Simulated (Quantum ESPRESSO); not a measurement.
The system is TlBr.

```
Tl Br
1.0
     3.98000    0.00000    0.00000
     0.00000    3.98000    0.00000
     0.00000    0.00000    3.98000
Tl Br
1 1
Direct
  0.00000 0.00000 0.00000
  0.50000 0.50000 0.50000
```

* Program: Quantum ESPRESSO 7.5
* Task: relaxation of cell and atoms
* Functional: PBEsol
* Dispersion: D3(BJ)
* Potentials or basis: PseudoDojo 0.4.1 SR PBE standard
* Cutoff: 844 eV
* Density cutoff: 3374 eV
* k mesh: 7 × 7 × 7
* Occupations: fermi-dirac, width 0.05 eV
* Spin: no spin polarisation

At the start: pressure -2.3 GPa; volume 31.52 Å³/atom.

Q: Where does the relaxation end?

A: Over 16 steps the energy falls by 25.2 meV/atom and the volume is 28.45 Å³/atom (-9.8 %); space group Pm-3m (No. 221, to 0.05 Å).

The path:
```tsv
step	energy change (eV)	largest force (eV/Å)	pressure (GPa)	volume (Å³)
1	0.0000	0.0000	-2.34	63.04
2	-0.0062	0.0000	-2.26	62.61
3	-0.0176	0.0000	-2.04	61.77
4	-0.0312	0.0000	-1.64	60.58
5	-0.0434	0.0000	-1.05	59.14
6	-0.0500	0.0000	-0.29	57.56
7	-0.0485	0.0000	0.61	55.98
8	-0.0486	0.0000	0.60	56.01
9	-0.0488	0.0000	0.57	56.05
10	-0.0490	0.0000	0.53	56.12
11	-0.0493	0.0000	0.48	56.20
12	-0.0495	0.0000	0.42	56.30
13	-0.0498	0.0000	0.34	56.42
14	-0.0501	0.0000	0.27	56.55
15	-0.0503	0.0000	0.17	56.71
16	-0.0504	0.0000	0.07	56.89
```

Final structure:
```xyz
2
Lattice="3.8461 0.0000 0.0000 0.0000 3.8461 0.0000 0.0000 0.0000 3.8461" Properties=species:S:1:pos:R:3 pbc="T T T"
Tl    0.0000    0.0000    0.0000
Br    1.9231    1.9231    1.9231
```

Caveat: the potentials were made for another functional, which shifts forces and pressure.

The PBEsol+D3(BJ) cell relaxation behind this (2 atoms in its input) took 2.6 min (wall time) on one thread of AMD EPYC 7B13 (Zen 3). The host was shared with other jobs, which can slow a run.
